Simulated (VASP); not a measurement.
Crystal: CeO2.

```xyz
3
Lattice="0.0000 2.7037 2.7037 2.7037 0.0000 2.7037 2.7037 2.7037 0.0000" Properties=species:S:1:pos:R:3 pbc="T T T"
Ce    0.0000    0.0000    0.0000
O     4.0555    4.0555    4.0555
O     1.3518    1.3518    1.3518
```

Base run:

| Item | Value |
| --- | --- |
| Program | VASP 6.6.1 |
| Functional | PBE |
| Potentials or basis | VASP PAW PBE potentials, release 64 (Ce, O) |
| Cutoff | 520 eV |
| k mesh | 10 × 10 × 10 |
| Occupations | gaussian, width 0.02 eV |
| Spin | collinear spin, ferromagnetic start |
| Starting moments | [1.0, 0.0, 0.0] μB |

Its results: band gap on the k mesh 1.98 eV, indirect (least direct gap 2.05 eV); pressure 5.8 GPa; net moment 0.00 μB per cell.

Task: After a change of settings the same cell gave: band gap on the k mesh 2.25 eV, indirect (least direct gap 2.33 eV); pressure 3.0 GPa; net moment 0.00 μB per cell. Which change was it?
A. functional from PBE to PBEsol
B. functional from PBE to r2SCAN
C. k mesh from 10 × 10 × 10 to 9 × 9 × 9; occupations from gaussian, width 0.02 eV to fermi-dirac, width 0.05 eV

Result: B.

r2SCAN gives the wider gap, since meta-GGAs in the generalised Kohn-Sham scheme recover part of the derivative discontinuity.

Caveats: the magnetic or orbital state may not be the lowest; spin-orbit coupling is left out, which moves the levels of the heavy elements; without U or exact exchange the f levels are misplaced, which can shift volumes; the PAW data sets were made with another functional, which shifts forces and pressure a little (some runs).

Not every run made on this cell is shown here.

Wall-clock times with 3 atoms in the input: PBE single point, 61 s; PBE band structure, 3.1 min; PBEsol band structure, 3.4 min; r2SCAN band structure, 12 min. They ran on one MPI rank of AMD EPYC 9R45 (Zen 5). Launch command: `mpirun -np 1 vasp_std > vasp.out`. Each time covers all that its run computed. The hosts were shared with other jobs.
